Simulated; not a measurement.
How the vibrations of BN change with volume

The calculation used DFT PBEsol, scalar-relativistic, plane waves, PAW. Cutoff 420 eV, 12×12×12 k-points (Γ-centred), fixed occupations. No spin polarisation. Phonons by linear response, acoustic sum rule imposed.

Relaxed structure:
```
B N
1.0
     0.00000    3.56962    2.16780
     1.25244    0.00000    2.16780
     1.25244    3.56962    0.00000
B N
1 1
Direct
  0.00007 0.00007 0.99993
  0.66663 0.66663 0.33337
```

The crystal is built of layers and no dispersion correction was added, so the binding between them is poorly described, and with it their spacing and whatever depends on it.

Cells at 0.98 and 1.02 times the equilibrium volume were relaxed in shape and atoms as far as symmetry leaves them free; γ = −d ln ν / d ln V, modes matched by rank.

Question: Give the optical frequencies at Γ without the LO field (cm⁻¹) at the three volumes and the mode Grüneisen parameters.

Answer:
```json
{"0.98 V": "757", "V": "760", "1.02 V": "762", "γ": "-0.18", "degeneracy": "1"}
{"0.98 V": "1364", "V": "1363", "1.02 V": "1362", "γ": "0.03", "degeneracy": "1"}
{"0.98 V": "1364", "V": "1363", "1.02 V": "1362", "γ": "0.04", "degeneracy": "1"}
```

Question: What pressures hold the two strained cells, and what bulk modulus follows?

Answer: 0.20 GPa at 0.98 V and -0.12 GPa at 1.02 V, so B = −dP/d ln V ≈ 8 GPa.

Question: How does the gap respond?

Answer: It is 3.75, 3.83 and 3.90 eV at 0.98, 1 and 1.02 V: dE_g/d ln V = 3.8 eV.

Question: And the dielectric constants (a third of the trace)?

Answer: ε∞: 3.93, 3.86, 3.79; ε0: 5.1, 5.0, 4.9, in order of rising volume.

This form isn't the usual stable structure of the compound.

Wall-clock times, where recorded: PBEsol cell relaxation (2 atoms), 50 s on one thread of Intel Xeon Platinum 8259CL (Skylake/Cascade Lake); PBEsol fixed-volume relaxation (2 runs, 2 atoms), 1.9 min each on one thread of Intel Xeon at 2.5 GHz (Skylake/Cascade Lake); PBEsol phonon run (2 runs), 4.5 to 4.8 min each on one thread of Intel Xeon at 2.5 GHz (Skylake/Cascade Lake). This isn't a like-for-like benchmark. The hosts were shared, so the times are rough. The program was a development build.
